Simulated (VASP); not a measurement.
# BP (Imm2) in VASP: notebook

The runs below take BP through single point, with PBEsol.

Everything below comes from runs of VASP 6.6.1. Logs are shortened: lines on timing, memory, paths and dates and some standing lists are left out, and cuts for length are marked.

### Step 1. The structure

Symmetry: Imm2, No. 44, orthorhombic system. The conventional cell has a = 3.081 Å, b = 3.235 Å, c = 4.357 Å, α = 90.00°, β = 90.00°, γ = 90.00°. Around B (site symmetry mm2) lie 4 P at 1.90 to 1.94 Å. P (site symmetry mm2) has 4 B at 1.90 to 1.94 Å as nearest neighbours.

### Step 2. Single point, PBEsol

INCAR

```
SYSTEM = BP
ALGO = Normal ; EDIFF = 1E-6
ENCUT = 520 ; GGA = PS
ISIF = 2 ; ISMEAR = 0
LASPH = .True. ; LCHARG = .False.
LREAL = .False. ; LWAVE = .False.
NBANDS = 11 ; NELM = 100
PREC = Accurate ; SIGMA = 0.02
```

KPOINTS

```
k-points
0
Gamma
  9 6 16
  0 0 0
```

POSCAR

```
BP
1.0
    3.0806203107      0.0000000000      0.0000040066
    0.0000000000      4.3566550238      0.0000307861
    1.5403123278     -2.1783157084      1.6173748614
B P
1 1
Direct
    0.0000007367      0.0028467782     -0.0000005137
    0.4999992633      0.7471532218      0.0000005137
```

Potentials or basis: VASP PAW PBE potentials, release 64 (B, P).

Command:

```console
> cat potpaw_PBE.64/B/POTCAR potpaw_PBE.64/P/POTCAR > POTCAR
> mpirun -np 1 vasp_std > vasp.out
```

OUTCAR:

```text
SYSTEM = BP
   EDIFF = 1E-6
   ENCUT = 520
   GGA = PS
   ISIF = 2
   ISMEAR = 0
   LASPH = .True.
   LREAL = .False.
   NELM = 100
   PREC = Accurate

 ion  position               nearest neighbor table
   1  0.000  0.003  1.000-   2 1.90   2 1.90   2 1.94   2 1.94
   2  0.500  0.747  0.000-   1 1.90   1 1.90   1 1.94   1 1.94

  LATTYP: Found a base centered monoclinic cell.
 ALAT       =     5.4262157302
 B/A-ratio  =     0.5677290517
 C/A-ratio  =     0.5961385730
 COS(beta)  =    -0.5961270401

  Lattice vectors:

 A1 = (   1.5403079829,   2.1783157084,  -1.6173708548)
 A2 = (  -1.5403123278,   2.1783157084,  -1.6173748614)
 A3 = (   0.0000043449,   0.0000236070,   3.2347765023)

Analysis of symmetry for initial positions (statically):
=====================================================================
 Subroutine PRICEL returns:
 Original cell was already a primitive cell.

 Routine SETGRP: Setting up the symmetry group for a
 base centered monoclinic supercell.

 Subroutine GETGRP returns: Found  2 space group operations
 (whereof  2 operations were pure point group operations)
 out of a pool of  4 trial point group operations.

The static configuration has the point symmetry C_1h.

Analysis of symmetry for dynamics (positions and initial velocities):
=====================================================================
 Subroutine PRICEL returns:
 Original cell was already a primitive cell.

 Routine SETGRP: Setting up the symmetry group for a
 base centered monoclinic supercell.

 Subroutine GETGRP returns: Found  2 space group operations
 (whereof  2 operations were pure point group operations)
 out of a pool of  4 trial point group operations.

The dynamic configuration has the point symmetry C_1h.

 Subroutine INISYM returns: Found  2 space group operations
 (whereof  2 operations are pure point group operations),
 and found     1 'primitive' translations

----------------------------------------------------------------------------------------

                                     Primitive cell

  volume of cell :      21.7073

  direct lattice vectors                    reciprocal lattice vectors
     3.080620311  0.000000000  0.000004007     0.324610350  0.000002185 -0.309140805
     0.000000000  4.356655024  0.000030786    -0.000000402  0.229531711  0.309138693
     1.540312328 -2.178315708  1.617374861    -0.000000804 -0.000004369  0.618280737

  length of vectors
     3.080620311  4.356655024  3.119859426     0.448263223  0.385034464  0.618280737

  position of ions in fractional coordinates (direct lattice)
     0.000000737  0.002846778  0.999999486
     0.499999263  0.747153222  0.000000514

  ion indices of the primitive-cell ions
   primitive index   ion index
                 1           1
                 2           2

----------------------------------------------------------------------------------------

 KPOINTS: k-points

Automatic generation of k-mesh.
 Grid dimensions read from file:
 generate k-points for:    9    6   16

 Generating k-lattice:

  Cartesian coordinates                     Fractional coordinates (reciprocal lattice)
     0.036067817  0.000000243 -0.034348978     0.111111111 -0.000000000 -0.000000000
    -0.000000067  0.038255285  0.051523116     0.000000000  0.166666667  0.000000000
    -0.000000050 -0.000000273  0.038642546     0.000000000  0.000000000  0.062500000

  Length of vectors
     0.049807025  0.064172411  0.038642546

  Shift w.r.t. Gamma in fractional coordinates (k-lattice)
     0.000000000  0.000000000  0.000000000

 -----------------------------------------------------------------------------
|                                                                             |
|           W    W    AA    RRRRR   N    N  II  N    N   GGGG   !!!           |
|           W    W   A  A   R    R  NN   N  II  NN   N  G    G  !!!           |
|           W    W  A    A  R    R  N N  N  II  N N  N  G       !!!           |
|           W WW W  AAAAAA  RRRRR   N  N N  II  N  N N  G  GGG   !            |
|           WW  WW  A    A  R   R   N   NN  II  N   NN  G    G                |
|           W    W  A    A  R    R  N    N  II  N    N   GGGG   !!!           |
|                                                                             |
|     Your reciprocal lattice and k-lattice belong to different lattice       |
|     classes:                                                                |
|                                                                             |
|        The reciprocal lattice is base-centered monoclinic,                  |
|        whereas your k-lattice is triclinic.                                 |
|                                                                             |
|     Results are often still useful ...                                      |
|                                                                             |
 -----------------------------------------------------------------------------

 WARNING: IBZKPT: internal override: KBLOWUP is changed to .FALSE.
      ... skipping the blow-up phase ...

 Subroutine IBZKPT returns following result:
 ===========================================

 Found    434 irreducible k-points:

 Following reciprocal coordinates:
            Coordinates               Weight
  0.000000  0.000000  0.000000      1.000000
  0.111111 -0.000000  0.000000      2.000000
  0.222222 -0.000000  0.000000      2.000000
  0.333333  0.000000  0.000000      2.000000
  0.444444 -0.000000  0.000000      2.000000
  0.000000  0.166667  0.000000      2.000000
[... 16 lines left out ...]
 -0.111111  0.333333 -0.000000      2.000000
  0.000000  0.500000  0.000000      1.000000
 [... further k-points ...]
   k-points           NKPTS =    434   k-points in BZ     NKDIM =    434   number of bands    NBANDS=     11
   number of dos      NEDOS =    301   number of ions     NIONS =      2
   total plane-waves  NPLWV =  18432
   dimension x,y,z NGX =    24 NGY =   32 NGZ =   24
   dimension x,y,z NGXF=    48 NGYF=   64 NGZF=   48
   ions per type =               1   1
   NGX,Y,Z   is equivalent  to a cutoff of  12.95, 12.21, 12.79 a.u.
   NGXF,Y,Z  is equivalent  to a cutoff of  25.90, 24.42, 25.58 a.u.
 SYSTEM =  BP
   PREC   = accura    normal or accurate (medium, high low for compatibility)
   ISTART =      0    job   : 0-new  1-cont  2-samecut
   ICHARG =      2    charge: 1-file 2-atom 10-const
   ISPIN  =      1    spin polarized calculation?
   LNONCOLLINEAR =      F non collinear calculations
   LSORBIT =      F    spin-orbit coupling
   LASPH  =      T    aspherical Exc in radial PAW
   ENCUT  =  520.0 eV  38.22 Ry    6.18 a.u.   5.73  8.10  5.80*2*pi/ulx,y,z
   NELM   =    100;   NELMIN=  2; NELMDL= -5     # of ELM steps
   EDIFF  = 0.1E-05   stopping-criterion for ELM
   LREAL  =      F    real-space projection
   EDIFFG = 0.1E-04   stopping-criterion for IOM
   NSW    =      0    number of steps for IOM
   IBRION =     -1    ionic relax: 0-MD 1-quasi-New 2-CG
   NFREE  =      0    steps in history (QN), initial steepest desc. (CG)
   ISIF   =      2    stress and relaxation
   ISYM   =      2    0-nonsym 1-usesym 2-fastsym
   POTIM  = 0.5000    time-step for ionic-motion
   TEBEG  =    0.0;   TEEND  =   0.0 temperature during run
   PSTRESS=    0.0 pullay stress
   NELECT =       8.0000    total number of electrons
   NUPDOWN=      -1.0000    fix difference up-down
   EMIN   =  10.00;   EMAX   =-10.00  energy-range for DOS
   EFERMI =   0.00;   METHOD = LEGACY
   ISMEAR =     0;   SIGMA  =   0.02  broadening in eV -4-tet -1-fermi 0-gaus
   EFERMI_NEDOS =   21; number of points for ismear=-14 and -15
   IALGO  =     38    algorithm
   IMIX   =      4    mixing-type and parameters
     AMIX     =   0.40;   BMIX     =  1.00
     AMIX_MAG =   1.60;   BMIX_MAG =  1.00
  volume/ion in A,a.u.               =      10.85        73.24
  Fermi-wavevector in a.u.,A,eV,Ry     =   1.173734  2.218035 18.744081  1.377651
  Thomas-Fermi vector in A             =   2.310142
   LORBIT       =      0    0 simple, 1 ext, 2 COOP (PROOUT), +10 PAW based schemes
   GGA     = PS    functional components
   LHFCALC =     F    Hartree Fock is set to
   AEXX    =    0.0000 exact exchange contribution
   IVDW    =     0    specifies the selected vdW correction
   LEPSILON=     F    determine dielectric tensor
   LRPA    =     F    only Hartree local field effects (RPA)
 non-spin polarized calculation
 Gauss-broadening in eV      SIGMA  =   0.02
  energy-cutoff  :      520.00
  volume of cell :       21.71
 maximum number of plane-waves:       596
   NGX = 11   NGY = 17   NGZ = 11

 number of electron       8.0000000 magnetization

 Free energy of the ion-electron system (eV)
  ---------------------------------------------------
  ext. energy  EPLUGINS =         0.00000000
  ---------------------------------------------------
  free energy    TOTEN  =       -13.58401919 eV

  energy without entropy =      -13.58401919  energy(sigma->0) =      -13.58401919

 E-fermi :   8.6091     XC(G=0): -11.3595

 val. band max:        8.4950473992   @ k =   0.0000   0.0000   0.0000
 cond. band min:       8.7785011066   @ k =   0.0000  -0.0000   0.5000
 fundamental gap:      0.2834537074
 Fermi energy:         8.6090677435

 k-point     1 :       0.0000    0.0000    0.0000
  band No.  band energies     occupation
      1      -7.8733      2.00000
      2       7.9722      2.00000
      3       8.4274      2.00000
      4       8.4950      2.00000
      5      11.4382      0.00000
      6      11.6084      0.00000
      7      12.2368      0.00000
      8      16.8599      0.00000
      9      20.1186      0.00000
     10      20.3394      0.00000
     11      20.9551      0.00000

 k-point     2 :       0.1111   -0.0000    0.0000
  band No.  band energies     occupation
      1      -7.5621      2.00000
      2       7.0347      2.00000
      3       7.3247      2.00000
      4       7.4688      2.00000
      5      11.2632      0.00000
      6      12.9703      0.00000
      7      13.3180      0.00000
      8      16.7437      0.00000
      9      18.9688      0.00000
     10      21.0951      0.00000
     11      21.1487      0.00000
[... 295 lines left out ...]
 k-point    24 :       0.0000    0.5000    0.0000
  band No.  band energies     occupation
      1      -4.4286      2.00000
      2      -1.3795      2.00000
      3       6.5779      2.00000
      4       6.7229      2.00000
      5      12.8166      0.00000
      6      13.1613      0.00000
      7      13.1929      0.00000
      8      18.6583      0.00000
      9      22.1484      0.00000
     10      23.8636      0.00000
     11      24.0633      0.00000

 [... further k-points ...]

------------------------ aborting loop because EDIFF is reached ----------------------------------------

  FORCE on cell =-STRESS in cart. coord.  units (eV):
  Direction    XX          YY          ZZ          XY          YZ          ZX
  --------------------------------------------------------------------------------------
  -------------------------------------------------------------------------------------
  Total        2.6879425      2.1635222      0.0085620     -0.0000000     -0.0003087      0.0000035
  in kB      198.3923553    159.6858009      0.6319430     -0.0000000     -0.0227825      0.0002589
  external PRESSURE =     119.5700331 kB  Pullay stress =       0.0000000 kB

 VOLUME and BASIS-vectors are now :
 -----------------------------------------------------------------------------
  energy-cutoff  :      520.00
  volume of cell :       21.71
      direct lattice vectors                 reciprocal lattice vectors
     3.080620311  0.000000000  0.000004007     0.324610350  0.000002185 -0.309140805
     0.000000000  4.356655024  0.000030786    -0.000000402  0.229531711  0.309138693
     1.540312328 -2.178315708  1.617374861    -0.000000804 -0.000004369  0.618280737

 POSITION                                       TOTAL-FORCE (eV/Angst)
 -----------------------------------------------------------------------------------
      1.54031     -2.16591      1.61737        -0.000000      0.001075     -0.000027
      1.54031      3.25509      0.00003         0.000000     -0.001075      0.000027
 -----------------------------------------------------------------------------------
    total drift:                                0.000139     -0.000029      0.000006

  FREE ENERGIE OF THE ION-ELECTRON SYSTEM (eV)
  ---------------------------------------------------
  free  energy   TOTEN  =       -13.5840191939 eV

  energy  without entropy=      -13.5840191939  energy(sigma->0) =      -13.58401919
```

It took 34 s on 1 thread of Intel Xeon 6975P-C (Granite Rapids), shared host; peak memory 0.22 GiB.

What came out:

| Property | Result |
| --- | --- |
| Free energy | -13.5840 eV |
| Pressure | 12.0 GPa |
| Band gap on the k mesh | 0.28 eV, indirect (least direct gap 2.94 eV) |

Caveat: the PAW data sets were made with another functional, which shifts forces and pressure a little; an odd mesh through Γ misses points on the zone boundary, where band edges often lie.

### Step 3. Single point, PBEsol

This run uses another cell than the first one, of 11.21 Å³/atom, 1.033 times its volume.

INCAR

```
SYSTEM = BP
PREC = Accurate ; ENCUT = 520
EDIFF = 1E-7 ; ISMEAR = 0
SIGMA = 0.02 ; LREAL = .False.
LASPH = .True. ; NELM = 100
ALGO = Normal ; ISIF = 2
LWAVE = .False. ; LCHARG = .True.
GGA = PS ; LELF = .True.
LVHAR = .True. ; NBANDS = 11
```

KPOINTS

```
regular mesh
0
Gamma
  9 6 16
  0 0 0
```

POSCAR

```
BP
1.0
    3.0806203107      0.0000000000      0.0000000000
    0.0000000000      4.3566550239      0.0000000000
    1.5403101554     -2.1783275120      1.6703684710
B P
1 1
Direct
    0.0000000000      0.0000000000      0.0000000000
    0.5000000000      0.7500000000      0.0000000000
```

Potentials or basis: VASP PAW PBE potentials, release 64 (B, P).

Command:

```console
> cat potpaw_PBE.64/B/POTCAR potpaw_PBE.64/P/POTCAR > POTCAR
> mpirun -np 1 vasp_std > vasp.out
```

Wall time 33 s (1 thread of Intel Xeon 6975P-C (Granite Rapids), shared host); peak memory 0.22 GiB.

It converged, with:

```yaml
Free_energy: -13.5409 eV
Pressure: 6.6 GPa
Largest_force: 0.788 eV/Å
Band_gap_on_the_k_mesh: 0.05 eV, indirect (least direct gap 2.52 eV)
```

Forces in eV/Å, atoms in the order of the input:
```
B    0.000  0.788  0.000
P    0.000 -0.788  0.000
```

Stress tensor (GPa, compression positive):
```
 21.42   0.00   0.00
  0.00  12.71   0.00
  0.00   0.00 -14.37
```

Levels at points of the mesh, in eV from the valence-band top:
```
           k point  band 2  band 3  band 4  band 5  band 6  band 7
(0.00, 0.00, 0.00)   -0.35   -0.21    0.00    2.52    2.84    4.21
(0.00, 0.50, 0.00)   -9.55   -1.98   -1.40    4.35    4.47    4.99
(0.00, 0.00, 0.50)   -8.68   -5.33   -4.13    0.05    1.63   11.99
```

Caveat: the PAW data sets were made with another functional, which shifts forces and pressure a little; an odd mesh through Γ misses points on the zone boundary, where band edges often lie.

### Step 4. Single point, PBEsol (band edges of the strained film's bulk)

INCAR

```
SYSTEM = BP
  PREC = Accurate
  ENCUT = 520
  EDIFF = 1E-6
  ISMEAR = 0
  SIGMA = 0.02
  LREAL = .False.
  LASPH = .True.
  NELM = 60
  ALGO = Fast
  ISIF = 2
  LWAVE = .False.
  LCHARG = .False.
  GGA = PS
  NBANDS = 11
```

KPOINTS is that of step 3.

POSCAR

```
BP
1.0
    3.0806203107      0.0000000000      0.0000040066
    0.0000000000      4.3566550238      0.0000307861
    1.5403123278     -2.1783157084      1.6173748614
B P
1 1
Direct
    0.0000007367      0.0028467782     -0.0000005137
    0.4999992633      0.7471532218      0.0000005137
```

Potentials or basis: VASP PAW PBE potentials, release 64 (B, P).

Command:

```console
> cat potpaw_PBE.64/B/POTCAR potpaw_PBE.64/P/POTCAR > POTCAR
> mpirun -np 1 vasp_std > vasp.out
```

OUTCAR:

```text
SYSTEM = BP
   PREC = Accurate
   ENCUT = 520
   EDIFF = 1E-6
   ISMEAR = 0
   LREAL = .False.
   LASPH = .True.
   NELM = 60
   ISIF = 2
   GGA = PS

 ion  position               nearest neighbor table
   1  0.000  0.003  1.000-   2 1.90   2 1.90   2 1.94   2 1.94
   2  0.500  0.747  0.000-   1 1.90   1 1.90   1 1.94   1 1.94

  LATTYP: Found a base centered monoclinic cell.
 ALAT       =     5.4262157302
 B/A-ratio  =     0.5677290517
 C/A-ratio  =     0.5961385730
 COS(beta)  =    -0.5961270401

  Lattice vectors:

[... 539 lines left out ...]
      7      13.1929      0.00000
      8      18.6584      0.00000
      9      22.1484      0.00000
     10      23.8636      0.00000
     11      24.0702      0.00000

 [... further k-points ...]
[... 5 lines left out ...]
  --------------------------------------------------------------------------------------
  -------------------------------------------------------------------------------------
  Total        2.6885065      2.1641085      0.0091610     -0.0000000     -0.0003087      0.0000035
  in kB      198.4339769    159.7290769      0.6761561     -0.0000000     -0.0227821      0.0002590
  external PRESSURE =     119.6130700 kB  Pullay stress =       0.0000000 kB

 VOLUME and BASIS-vectors are now :
 -----------------------------------------------------------------------------
  energy-cutoff  :      520.00
  volume of cell :       21.71
      direct lattice vectors                 reciprocal lattice vectors
     3.080620311  0.000000000  0.000004007     0.324610350  0.000002185 -0.309140805
     0.000000000  4.356655024  0.000030786    -0.000000402  0.229531711  0.309138693
     1.540312328 -2.178315708  1.617374861    -0.000000804 -0.000004369  0.618280737

 POSITION                                       TOTAL-FORCE (eV/Angst)
 -----------------------------------------------------------------------------------
      1.54031     -2.16591      1.61737        -0.000000      0.001094     -0.000027
      1.54031      3.25509      0.00003         0.000000     -0.001094      0.000027
 -----------------------------------------------------------------------------------
    total drift:                                0.000139      0.000044      0.000006

  FREE ENERGIE OF THE ION-ELECTRON SYSTEM (eV)
  ---------------------------------------------------
  free  energy   TOTEN  =       -13.5840192234 eV

  energy  without entropy=      -13.5840192234  energy(sigma->0) =      -13.58401922
```

stdout:

```text
POSCAR found type information on POSCAR B P
 POSCAR found :  2 types and       2 ions
 scaLAPACK will be used
 -----------------------------------------------------------------------------
|                                                                             |
|                                                                             |
[... 21 lines left out ...]
|     Results are often still useful ...                                      |
|                                                                             |
 -----------------------------------------------------------------------------

 POSCAR, INCAR and KPOINTS ok, starting setup
 FFT: planning ... GRIDC
 FFT: planning ... GRID_SOFT
 FFT: planning ... GRID
 WAVECAR not read
 entering main loop
```

Wall time 42 s (1 thread of Intel Xeon 6975P-C (Granite Rapids), shared host); peak memory 0.22 GiB.

Results:

```yaml
Free_energy: -13.5840 eV
Pressure: 12.0 GPa
Band_gap_on_the_k_mesh: 0.28 eV, indirect (least direct gap 2.94 eV)
```

Levels at points of the mesh, in eV from the valence-band top:
```csv
k point,band 1,band 2,band 3,band 4,band 5,band 6,band 7,band 8
"(0.00, 0.00, 0.00)",-16.37,-0.52,-0.07,0.00,2.94,3.11,3.74,8.36
"(0.00, 0.50, 0.00)",-12.92,-9.87,-1.92,-1.77,4.32,4.67,4.70,10.16
"(0.00, 0.00, 0.50)",-10.94,-9.01,-5.22,-4.33,0.28,1.45,12.37,12.81
"(0.00, 0.50, 0.50)",-12.92,-9.87,-1.92,-1.77,4.32,4.67,4.70,10.16
```

Caveat: the PAW data sets were made with another functional, which shifts forces and pressure a little; an odd mesh through Γ misses points on the zone boundary, where band edges often lie.

### Step 5. The runs side by side

| cell | gap on the mesh (eV) | pressure (GPa) |
| --- | --- | --- |
| Imm2, 10.85 Å³/atom | 0.28 | 12.0 |
| Imm2, 11.21 Å³/atom | 0.05 | 6.6 |
| band edges of the strained film's bulk | 0.28 | 12.0 |

Alike in all rows: task single point; level PBEsol; potentials or basis VASP PAW PBE potentials, release 64 (B, P); no spin polarisation; k mesh 9 × 6 × 16; cutoff (eV) 520; smearing gaussian 0.02 eV.

Caveats: the PAW data sets were made with another functional, which shifts forces and pressure a little; an odd mesh through Γ misses points on the zone boundary, where band edges often lie.

Total energies depend on the potentials used, so only differences within one code and one set of settings carry meaning.
